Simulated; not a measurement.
A plane-wave DFT run (scalar-relativistic PAW potentials unless the input names others): input and command.

```yaml
crystal:
  lattice:
    - [1.6922732647, 0.9770344249, 8.0660592465]
    - [-1.6922732647, 0.9770344249, 8.0660592465]
    - [0.0, -1.9540688499, 8.0660592465]
  atoms:
    - { symbol: Hf, position: [0.2222796608, 0.2222796608, 0.2222796608] }
    - { symbol: Hf, position: [0.7777203392, 0.7777203392, 0.7777203392] }
    - { symbol: Hf, position: [0.0, 0.0, 0.0] }
    - { symbol: "N", position: [0.6216725705, 0.6216725705, 0.6216725705] }
    - { symbol: "N", position: [0.8676170468, 0.8676170468, 0.8676170468] }
    - { symbol: "N", position: [0.1323829532, 0.1323829532, 0.1323829532] }
    - { symbol: "N", position: [0.3783274295, 0.3783274295, 0.3783274295] }
basis:
  ecutwfc: 420
kpoints:
  mp_grid: { grid: [12, 12, 12] }
hamiltonian:
  xc: pbesol
scf:
  occupations: { method: fermi_dirac, width: 2.0 }
  max_iter: 100
output:
  forces: true
  eigenvalues: true
  stress: true
```

```bash
dft run input.yaml --threads 2 --pin off --max-ram 5120MiB --backend cpu --events-out ev --progress --plain --runs-dir out
```

Abridged log:
```
band count auto-derived: 104 (N_el = 98.0; filled up to band 49; 59 by the electrons, moments and atoms)
Pseudopotentials: kind: paw
Pseudopotential: Hf, paw, valence charge 26, recommended cutoff 420 eV (normal)
Pseudopotential: N, paw, valence charge 5, recommended cutoff 420 eV (normal)
Functional definition: PBEsol
Crystal: 7 atoms, lattice volume = 80.019 Å³
Basis set: ecut = 420 eV, 1557 PW (Γ), FFT grids on a1−a3, a2−a3, a3, exchange–correlation on 48×48×120 points (8 copies of the dense FFT grid, shifted against one another)
Bands: 104, of which v1, the nominal top of the filled ones, is band 49 counted from 1 (48 counted from 0)
Symmetry: 12 space group operations
Space group: R-3m (ITA 166), of the structure as read, at distance tolerance 4.3e-5 Å
k-points: 189 of 1728
Initial density: superposition of atomic densities (neutral atoms: chi_scale 0, normalization atom), corrected by the library's trained network
Initial wavefunctions: pseudopotential atomic-orbital guess
Functional: x = pbesol(κ = 0.804, μ = 0.12345679), c = pbesol(β = 0.046)
SCF iter   1: F=—  HF=-48334.959191 eV  |F-HF|=—  |Δ(HF+E_count)|=         —  Δρ=6.61e-2  dr2=5.37e0  ethr=1.77e-3  ⟨swp⟩=8.9  Hψ=89622  notcnv=0
SCF iter   2: F=—  HF=-48334.279762 eV  |F-HF|=—  |Δ(HF+E_count)|=   6.79e-1  Δρ=4.11e-2  dr2=2.22e0  ethr=1.77e-3  ⟨swp⟩=1.0  Hψ=22680  notcnv=0
SCF iter   3: F=—  HF=-48333.859610 eV  |F-HF|=—  |Δ(HF+E_count)|=   4.20e-1  Δρ=8.68e-3  dr2=9.34e-2  ethr=1.77e-3  ⟨swp⟩=1.0  Hψ=19656  notcnv=0
SCF iter   4: F=—  HF=-48333.818964 eV  |F-HF|=—  |Δ(HF+E_count)|=   4.06e-2  Δρ=4.66e-3  dr2=1.78e-2  ethr=9.53e-5  ⟨swp⟩=2.0  Hψ=26261  notcnv=0
SCF iter   5: F=—  HF=-48333.816351 eV  |F-HF|=—  |Δ(HF+E_count)|=   2.61e-3  Δρ=9.54e-4  dr2=1.41e-3  ethr=1.81e-5  ⟨swp⟩=2.9  Hψ=30493  notcnv=0
SCF iter   6: F=—  HF=-48333.816277 eV  |F-HF|=—  |Δ(HF+E_count)|=   7.35e-5  Δρ=3.31e-4  dr2=4.81e-4  ethr=1.44e-6  ⟨swp⟩=2.0  Hψ=23971  notcnv=0
SCF iter   7: F=—  HF=-48333.816179 eV  |F-HF|=—  |Δ(HF+E_count)|=   9.86e-5  Δρ=1.86e-4  dr2=1.36e-4  ethr=4.91e-7  ⟨swp⟩=2.0  Hψ=23123  notcnv=0
SCF iter   8: F=—  HF=-48333.816155 eV  |F-HF|=—  |Δ(HF+E_count)|=   2.39e-5  Δρ=1.20e-4  dr2=4.98e-5  ethr=1.39e-7  ⟨swp⟩=2.0  Hψ=24012  notcnv=0
SCF iter   9: F=—  HF=-48333.816136 eV  |F-HF|=—  |Δ(HF+E_count)|=   1.91e-5  Δρ=2.50e-5  dr2=1.27e-6  ethr=5.08e-8  ⟨swp⟩=1.0  Hψ=19656  notcnv=0
SCF iter  10: F=—  HF=-48333.816136 eV  |F-HF|=—  |Δ(HF+E_count)|=   1.25e-7  Δρ=9.32e-6  dr2=1.27e-7  ethr=1.30e-9  ⟨swp⟩=2.0  Hψ=26309  notcnv=0
SCF iter  11: F=-48333.816136 eV  HF=-48333.816136 eV  |F-HF|=6.19e-9  |Δ(HF+E_count)|=   2.35e-8  Δρ=2.79e-6  dr2=9.30e-9  ethr=1.02e-10  ⟨swp⟩=5.3  Hψ=53040  notcnv=0
SCF 1 converged in 11 iterations: F = -48333.816136 eV  dr2 = 9.30e-9
SCF converged after 11 iterations
Free energy (F): -48333.816136 eV
Harris-Foulkes:  -48333.816136 eV  (|F-HF|=6.19e-9)
Internal energy: -48297.465569 eV  (E = F + TS)
E sigma→0 (E₀):  -48315.640853 eV
Entropy (-TS):   -36.350567 eV (-5192.938 meV/atom)
Fermi energy:    20.215399 eV
--- Forces (eV/Å), atoms counted from 1 ---
  atom   1  Hf     0.00000000     0.00000000     2.44826596
  atom   2  Hf     0.00000000     0.00000000    -2.44826596
  atom   3  Hf     0.00000000     0.00000000     0.00000000
  atom   4  N      0.00000000     0.00000000    -0.93397660
  atom   5  N      0.00000000     0.00000000    -0.49763068
  atom   6  N      0.00000000     0.00000000     0.49763068
  atom   7  N      0.00000000     0.00000000     0.93397660
--- Stress (GPa, compression-positive) ---
       43.281723       0.000000       0.000000
        0.000000      43.281723       0.000000
        0.000000       0.000000      31.394936
  P = ⅓ Tr σ = 39.3195 GPa (393.195 kbar)
```

Q: What is wrong with this input?

A: The fault is a smearing of electronvolts (scf.occupations: {"method": "gaussian", "width": 0.05} → {"method": "fermi_dirac", "width": 2.0}, the first being the value of the sound run). Setting it back cures it. The run converged all the same, with an energy at zero smearing 562 meV/atom above the reference's, pressure 39.32 GPa, largest force 2.448 eV/Å, gap on the mesh 1.99 eV, so convergence alone doesn't show that an input is right. A reference run from the same start on usual settings converged with pressure 6.51 GPa, largest force 0.214 eV/Å, gap on the mesh 1.06 eV.

The run took 88 s on 2 threads of Intel(R) Xeon(R) Processor @ 2.50GHz (Skylake/Cascade Lake) (shared host), peak memory 1.3 GiB.